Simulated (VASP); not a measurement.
Here is a VASP 6.6.1 calculation.

INCAR

```
PREC = Accurate ; ENCUT = 520
EDIFF = 1E-8 ; ISMEAR = 0
SIGMA = 0.01 ; LREAL = F
LASPH = T ; NELM = 80
ALGO = Normal ; ISIF = 2
LWAVE = F ; LCHARG = F
GGA = PE ; LEFG = T
NBANDS = 40
```

Contents of KPOINTS:

```
Automatic mesh
0
Gamma
  6 6 6
```

Contents of POSCAR:

```
MgO2
1.0
    4.8954281272      0.0000000000      0.0000000000
    0.0000000000      4.8954281272      0.0000000000
    0.0000000000      0.0000000000      4.8954281272
Mg O
4 8
Direct
    0.0000000000      0.5000000000      0.5000000000
    0.5000000000      0.5000000000      0.0000000000
    0.5000000000      0.0000000000      0.5000000000
    0.0000000000      0.0000000000      0.0000000000
    0.4114959624      0.0885040376      0.9114959624
    0.0885040376      0.9114959624      0.4114959624
    0.9114959624      0.4114959624      0.0885040376
    0.5885040376      0.5885040376      0.5885040376
    0.4114959624      0.4114959624      0.4114959624
    0.0885040376      0.5885040376      0.9114959624
    0.9114959624      0.0885040376      0.5885040376
    0.5885040376      0.9114959624      0.0885040376
```

Potentials or basis: VASP PAW PBE potentials, release 64 (Mg, O).

The run is started by

```sh
$ cat potpaw_PBE.64/Mg/POTCAR potpaw_PBE.64/O/POTCAR > POTCAR
$ mpirun -np 1 vasp_std > vasp.out
```

(1) What does it give for the pressure?

(2) Estimate the band gap on the k mesh.

(3) Estimate the largest force.

Results:

(1) -0.3 GPa.

(2) 3.84 eV, indirect (least direct gap 3.95 eV).

(3) 0.163 eV/Å.

Run time: the VASP run behind this (12 atoms in its input) needed 2.4 min (wall time) on one MPI rank of Intel Xeon Platinum 8259CL (Skylake/Cascade Lake). The host was shared, so the time is rough.
